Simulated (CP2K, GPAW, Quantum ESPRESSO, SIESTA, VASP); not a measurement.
Al: programs and potentials compared

```xyz
5
Lattice="2.8623 0.0000 0.0000 -1.4312 2.4789 0.0000 0.0000 0.0000 24.3484" Properties=species:S:1:pos:R:3 pbc="T T T"
Al    1.4312    0.8263    7.5000
Al    0.0000    1.6526    9.8371
Al    0.0000    0.0000   12.1742
Al    1.4312    0.8263   14.5113
Al    0.0000    1.6526   16.8484
```

Alike in all runs: functional PBE; k mesh 11 × 11 × 1; occupations fermi-dirac, width 0.05 eV; no spin polarisation; no spin-orbit coupling.

| program and potentials | plane-wave cutoff (eV) | notes | largest force (eV/Å) |
| --- | --- | --- | --- |
| SIESTA, files PseudoDojo sr-pbe-0.4.1-standard, DZP (energy shift 0.003 Ry) | - | atomic basis | 0.111 |
| Quantum ESPRESSO, PseudoDojo 0.4.1 SR PBE standard | 544 | - | 0.091 |
| GPAW, GPAW PAW data sets (gpaw-data 1.2.1) | 450 | - | 0.090 |
| CP2K, POTENTIAL_UZH Al GTH-PBE-q3; TZVP-MOLOPT-PBE-GTH basis | - | atomic basis | 0.098 |
| VASP, PBE PAW files Al, 520 eV | 520 | - | 0.090 |

Force on atom 4 (Al), eV/Å:

```tsv
program and potentials	x	y	z
SIESTA, files PseudoDojo sr-pbe-0.4.1-standard, DZP (energy shift 0.003 Ry)	0.000	0.000	-0.111
Quantum ESPRESSO, PseudoDojo 0.4.1 SR PBE standard	0.000	0.000	-0.091
GPAW, GPAW PAW data sets (gpaw-data 1.2.1)	0.000	0.000	-0.090
CP2K, POTENTIAL_UZH Al GTH-PBE-q3; TZVP-MOLOPT-PBE-GTH basis	0.000	0.000	-0.098
VASP, PBE PAW files Al, 520 eV	0.000	0.000	-0.090
```

Rows in atomic bases carry the error of their basis and grid, which can be large.

Differences between rows come from potentials, basis sets and numerical settings, since the functional is the same but for its coding. Runs on potential files found faulty are left out.

All five runs push the subsurface atom inward, away from the outermost layer and towards the middle of the slab. The lateral components vanish because of the threefold symmetry of the close-packed stacking. Cutting the crystal makes the nearly free electrons rearrange and screen the surface in an oscillatory way, which unbalances the forces on layers still at bulk-like spacing. In so thin a film, confinement of the electrons across the slab probably also contributes. The direction of the force fits the slight outward relaxation of the first interlayer spacing known for Al(111).

The three plane-wave and PAW results nearly coincide, at 0.090 to 0.091 eV/Å, so the force hardly depends on how the core is represented. SIESTA gives 0.111 eV/Å with the same family of potentials as Quantum ESPRESSO, which points to its orbital basis or real-space grid rather than to the pseudopotential. For the smaller deviation of CP2K, potential and basis can't be separated. The size of the relaxation doesn't follow from these forces without the interlayer force constants.

Wall time: Quantum ESPRESSO, 37 s on one thread, on Arm Neoverse V1 or Intel Xeon Platinum 8375C (Ice Lake). Time covers all that its run computed. The hosts were shared with other jobs, which can slow a run. Quantum ESPRESSO was version 7.5.
